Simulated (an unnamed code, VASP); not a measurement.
One calculation of CsI, two programs

File INCAR:

```
PREC = Accurate
ENCUT = 520
EDIFF = 1E-6
ISMEAR = 0
SIGMA = 0.1
LREAL = F
LASPH = T
NELM = 80
ALGO = Fast
ISIF = 2
LWAVE = F
LCHARG = T
GGA = PE
IVDW = 12
LELF = T
LVHAR = T
NBANDS = 15
```

Contents of KPOINTS:

```
Automatic mesh
0
Gamma
  4 4 4
```

File POSCAR:

```
CsI
1.0
    0.0000000000      3.9050812700      3.9050812700
    3.9050812700      0.0000000000      3.9050812700
    3.9050812700      3.9050812700      0.0000000000
Cs I
1 1
Direct
    0.0000000000      0.0000000000      0.0000000000
    0.5000000000      0.5000000000      0.5000000000
```

Input for the unnamed code:

```yaml
crystal:
  lattice:
    - [0.0, 3.90508127, 3.90508127]
    - [3.90508127, 0.0, 3.90508127]
    - [3.90508127, 3.90508127, 0.0]
  atoms:
    - { symbol: Cs, position: [0.0, 0.0, 0.0] }
    - { symbol: I, position: [0.5, 0.5, 0.5] }
basis:
  ecutwfc: 420
kpoints:
  mp_grid: { grid: [4, 4, 4] }
hamiltonian:
  xc: pbe
  dispersion: d3bj
scf:
  occupations: { method: gaussian, width: 0.1 }
  lower_state_search: "off"
output:
  forces: true
  stress: true
  eigenvalues: true
```

Alike in both runs: task single point; functional PBE; dispersion D3(BJ); k mesh 4 × 4 × 4; occupations gaussian, width 0.1 eV; no spin polarisation.

|  | VASP | unnamed code |
| --- | --- | --- |
| version | VASP 6.6.1 | unnamed code |
| potentials or method | VASP PAW PBE potentials, release 64 (Cs_sv, I) | scalar-relativistic, plane waves, PAW |
| plane-wave cutoff (eV) | 520 | 420 |
| valence electrons in the cell | 16 | 26 |

|  | VASP | unnamed code | unnamed code less VASP |
| --- | --- | --- | --- |
| gap on the k mesh at the Fermi level (eV) | 3.90 | 3.91 | +0.010 |
| least direct gap on the mesh (eV) | 3.90 | 3.91 | +0.010 |
| pressure (GPa) | -0.3 | -0.4 | -0.02 |

The two sets of potentials don't hold the same shells in valence.

Caveats: spin-orbit coupling is left out, which moves the levels of the heavy elements.

How long it took:

- unnamed code: 1.6 s of wall time on 1 thread of an Arm Neoverse V1, started by `dft run input.yaml --threads 1 --pin off --max-ram 2048MiB --backend cpu --events-out ev --progress --plain --runs-dir out`.

Each run was timed once on a host shared with other jobs, which can slow it. A run may also have computed things that aren't shown. The unnamed code was a development build. These times show the scale of the cost.
